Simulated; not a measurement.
## SnS2: Cr on a Sn site

Theory: DFT PBE, scalar-relativistic, plane waves, PAW. Settings: 420 eV cutoff, 2×2×2 k-mesh, shifted by half a step, Gaussian smearing of 0.01 eV, collinear spin.

Host crystal, relaxed:

```xyz
3
Lattice="3.7031 0.0000 0.0000 -1.8516 3.2070 0.0000 0.0000 0.0000 6.8277" Properties=species:S:1:pos:R:3 pbc="T T T"
Sn    0.0000    0.0000    0.0000
S     0.0000    2.1380    1.4779
S     1.8516    1.0690    5.3498
```

Supercell of 48 atoms, rows in host cell vectors: -3 -1 -1; 1 3 1; 3 1 -1. Atoms relax at the host's cell, keeping the symmetry that the supercell leaves at the site. The cell is small, so energies carry finite-size errors of tenths of an eV. The host's Kohn–Sham gap is 1.53 eV. Atoms are taken from and returned to the elements' standard states. Charged cells are corrected for image charges with the computed static dielectric tensor (mean 12.3) and aligned with the host's potential at far atoms (alignment terms reach 0.12 eV). No band-filling term is added, and the Fermi level counts from the host's valence band top.

Defect: Cr on a Sn site at (0.000, 0.000, 0.000) of the host cell.

(1) What is the formation energy of the neutral defect?

(2) Does the neutral defect carry a moment, and how do its surroundings relax?

(3) Charges +1, 0 were computed. Which is stable where in the gap?

## Answers

(1) 0.22 eV.

(2) It changes the cell's moment by 2.00 μB. The nearest neighbours before are 6 S at 2.60 Å; after relaxation the atoms near the site are 6 S at 2.42 Å; the largest move is 0.18 Å.

(3) Among the charges computed the stable one is 0 at the valence band top and stays so across the gap. In charge +1 the extra carrier would gain by moving to a band edge of the host, so it isn't bound in the gap. Levels between neighbouring charges: (+1/0) -0.05 eV.

Time and hardware: 5 of the runs behind this (inputs of 2 to 48 atoms) took 6.6 s to 10 min of wall time each (median 25 s), on 1 to 10 threads of various Arm Neoverse and Intel Xeon processors (where recorded). Among them: PBE single point, 53 s on 4 threads; PBE relaxation, 10 min on 4 threads. Launch command of the longest: `dft run input.yaml --threads 4 --pin off --max-ram 10240MiB --backend cpu --events-out ev --progress --plain --runs-dir out`. The times give a sense of scale, and aren't a controlled comparison. Some machines were shared with other jobs. The program was a development build.
